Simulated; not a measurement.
# BaGe, one cell by several methods

```yaml
crystal:
  lattice:
    - [2.52850, -5.97100, 0.00000]
    - [2.52850, 5.97100, 0.00000]
    - [0.00000, 0.00000, 4.29900]
  atoms:
    - { symbol: Ba, position: [0.86000, 0.14000, 0.75000] }
    - { symbol: Ba, position: [0.14000, 0.86000, 0.25000] }
    - { symbol: Ge, position: [0.56400, 0.43600, 0.75000] }
    - { symbol: Ge, position: [0.43600, 0.56400, 0.25000] }
```

Atom numbers follow the list: Ba1, Ba2, Ge3, Ge4.

The cell is COD entry 2311050, as deposited and not checked against the literature; nothing was relaxed.

Spin–orbit coupling is left out, though it moves levels of the heavy atoms by tenths of an eV or more.

Methods: DFT, PBE, PAW with the program's default frozen-core files, scalar-relativistic; DFT, PBE, all-electron PAW with datasets made for the crystal, scalar-relativistic; DFT, PBE, all-electron LAPW, scalar-relativistic.

For PAW: a Γ-centred 7×7×8 k mesh, Fermi–Dirac smearing of 0.05 eV, cutoff 420 eV, no spin polarisation. The crystal-made all-electron datasets (AE datasets) take a cutoff of 260 eV at this cell. LAPW targets a basis error of 0.5 meV/atom. The runs share mesh, smearing and spin set-up. Plane-wave (PAW) pressures include the program's estimate of the Pulay term.

Stress and pressure are positive in compression.

Levels count from the Fermi level.

```
                       quantity     PAW  AE datasets    LAPW
                 pressure (GPa)    0.94         0.94    0.94
                stress xx (GPa)    0.71         0.71    0.71
                stress yy (GPa)    1.31         1.32    1.32
                stress zz (GPa)    0.80         0.80    0.80
         force on Ba1, y (eV/Å)  -0.091       -0.090  -0.090
         force on Ge3, y (eV/Å)  -0.124       -0.125  -0.125
 highest filled level at Γ (eV)  -0.598       -0.598  -0.598
   lowest empty level at Γ (eV)   1.048        1.047   1.047
highest filled level at Σ0 (eV)  -1.011       -1.011  -1.011
  lowest empty level at Σ0 (eV)   0.546        0.547   0.547
 highest filled level at T (eV)  -1.160       -1.161  -1.161
   lowest empty level at T (eV)   0.888        0.887   0.887
```

PAW's pressure differs from the LAPW value by about 0.01 GPa or less.

Time and hardware: 3 timed runs behind this (inputs of 4 atoms) needed 61 s to 4.9 min of wall time each, on one thread (processor not recorded). The program was a development build.
